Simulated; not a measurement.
Crystal: Te2Au.

```
CELL_PARAMETERS angstrom
3.59735 -2.20730 0.00000
3.59735 2.20730 0.00000
-0.00336 0.00000 5.07030
ATOMIC_POSITIONS crystal
Au 0.00000 0.00000 0.00000
Te 0.31065 0.31065 0.71167
Te 0.68935 0.68935 0.28833
```

Base run:

- Program: an electronic-structure code
- Functional: PBEsol
- Potentials or basis: built-in PAW
- Cutoff: 420 eV (not typed: the program's choice for these potentials)
- k mesh: 7 × 7 × 5
- Occupations: fermi-dirac, width 0.05 eV
- Spin: no spin polarisation
- Hubbard terms: Au d U = 8 eV

Its results: band gap on the k mesh none (metal or under the smearing width); pressure -0.5 GPa; largest force 0.513 eV/Å.

Q: The run is repeated on the same cell with these changes: hubbard terms from Au d U = 8 eV to none; hubbard projectors from ortho-atomic (the default) to none. What comes out?

A: Band gap on the k mesh none (metal or under the smearing width); pressure -2.4 GPa; largest force 0.131 eV/Å.

Caveats: the PAW data sets come from PBE, with cores solved anew for the run's functional, which leaves a small shift of forces and pressure; the density of states is complete only up to the lowest level of the last band computed; U without spin polarisation on a metal has little footing (some runs); the U is typed as a test and isn't derived for this compound (some runs).

Cost: of two timed runs behind this (inputs of 3 atoms), the shorter took 16 s of wall time and the longer 20 s, on 2 threads of Arm Neoverse V2. Launch command: `dft run input.yaml --threads 2 --pin off --max-ram 5632MiB --backend cpu --events-out ev --progress --plain --runs-dir out`. The hosts were shared with other jobs. The program was a development build.
